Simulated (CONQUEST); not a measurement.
The system is SnS2 (Berndtite-2T).

```
CELL_PARAMETERS angstrom
3.63900 0.00000 0.00000
0.00000 5.86800 0.00000
0.00000 0.00000 6.30293
ATOMIC_POSITIONS crystal
Sn 0.00000 0.00000 0.00000
Sn 0.50000 0.00000 0.50000
S 0.00000 0.75000 0.33333
S 0.50000 0.75000 0.83333
S 0.00000 0.25000 0.66667
S 0.50000 0.25000 0.16667
```

```yaml
Program: CONQUEST 1.3
Task: single point
Functional: PBE
Potentials_or_basis: PseudoDojo NC PBE, DZP, grid cutoff 120 Ha
k_mesh: 7 × 5 × 4
Occupations: fermi-dirac, width 0.05 eV
Spin: no spin polarisation
```

On this cell: pressure 5.6 GPa; largest force 0.451 eV/Å; band gap on the k mesh 1.35 eV.

The same run follows on a disturbed copy (atoms moved at random, drawn with an rms of 0.05 Å):

```
CELL_PARAMETERS angstrom
3.63900 0.00000 0.00000
0.00000 5.86800 0.00000
0.00000 0.00000 6.30293
ATOMIC_POSITIONS crystal
Sn 0.49345 0.00451 0.49508
Sn 0.99345 0.00451 0.99508
S 0.00239 0.74897 0.33016
S 0.50239 0.74897 0.83016
S 0.49968 0.24460 0.16807
S 0.99968 0.24460 0.66807
```

What does the disturbed cell give?

The energy moves by +13.8 meV/atom; pressure 6.4 GPa; largest force 1.118 eV/Å; band gap on the k mesh 1.38 eV.

Forces in eV/Å, atoms in the order of the input:
```
Sn   0.209 -0.889  0.237
Sn   0.209 -0.889  0.237
S   -0.115 -0.209 -0.018
S   -0.115 -0.209 -0.018
S   -0.084  1.092 -0.222
S   -0.084  1.092 -0.222
```

Stress tensor (GPa, compression positive):
```
 6.43  0.12 -0.05
 0.12  5.95 -0.58
-0.05 -0.58  6.91
```

Caveats: spin-orbit coupling is left out, which moves the levels of the heavy elements; an odd mesh through Γ misses points on the zone boundary, where band edges often lie; the basis of atomic orbitals isn't converged, which shifts pressures, moduli and gaps; the box holds several primitive cells, so bands are folded and the points are those of the box's own zone (some runs); this functional lacks dispersion, which binds the layers, so the pressure and a relaxed spacing across them are unreliable (some runs).

Run times: of two timed runs behind this (PBE single point), the shorter needed 31 s of wall time and the longer 34 s, on one thread of AMD EPYC 9R45 (Zen 5). Launch command: `Conquest`. The hosts were shared with other jobs, which can slow a run.
